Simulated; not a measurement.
## HfPt: pressure against volume

HfPt, Pm-3m, a = 3.335 Å. The structure is a COD entry; whether it is the stable form wasn't checked. The program: PBE, PAW, 420 eV, Γ-centred 12×12×12 mesh on 2 atoms, Gaussian smearing 0.10 eV; no spin polarisation. Symmetry fixes shape and atoms, so the cell is only scaled; pressure is positive in compression.

```tsv
V (Å³/atom)	P (GPa)
16.316	?
16.872	20.59
17.428	12.57
17.984	5.78
18.540	0.00
19.097	-4.92
19.653	-9.09
20.394	-13.70
```

Take V0 = 18.540 Å³/atom, fit the third-order Birch–Murnaghan form to the other rows, and predict the missing pressure.

With the Eulerian strain f = ½[(V0/V)^(2/3) − 1] and y = P/[3f(1 + 2f)^(5/2)], the form is the line y = B0 + 1.5 B0 (B0′ − 4) f. Rows (f, y): 0.03243, 180.9; 0.02105, 179.6; 0.01025, 178.7; -0.00977, 176.3; -0.01906, 175.2; -0.03078, 173.9. Means f = 0.0006867, y = 177.43; Σ(Δf)² = 0.003003, ΣΔfΔy = 0.3334; the slope is their ratio. y = 177.4 + 111.0 f GPa, so B0 = 177.4 GPa and B0′ = 4 + 2 × (111.0)/(3 × 177.4) = 4.42. At V = 16.316, f = 0.04446, y = 182.34 and P = 30.09 GPa. The run gave 30.03 GPa, so the fit is 0.06 GPa too high, a small miss on the scale of the series.

Spin–orbit coupling is left out, which can shift energies with elements as heavy as these.

Wall times with 2 atoms in the input, where recorded: PBE single point (7 runs), 3.9 to 4.5 s each on one thread (processor not recorded); PBE cell relaxation, 9.7 s on 2 threads of Arm Neoverse V1. The times give a sense of scale, and aren't a controlled comparison. Some hosts were shared, so the times are rough. The program was a development build.
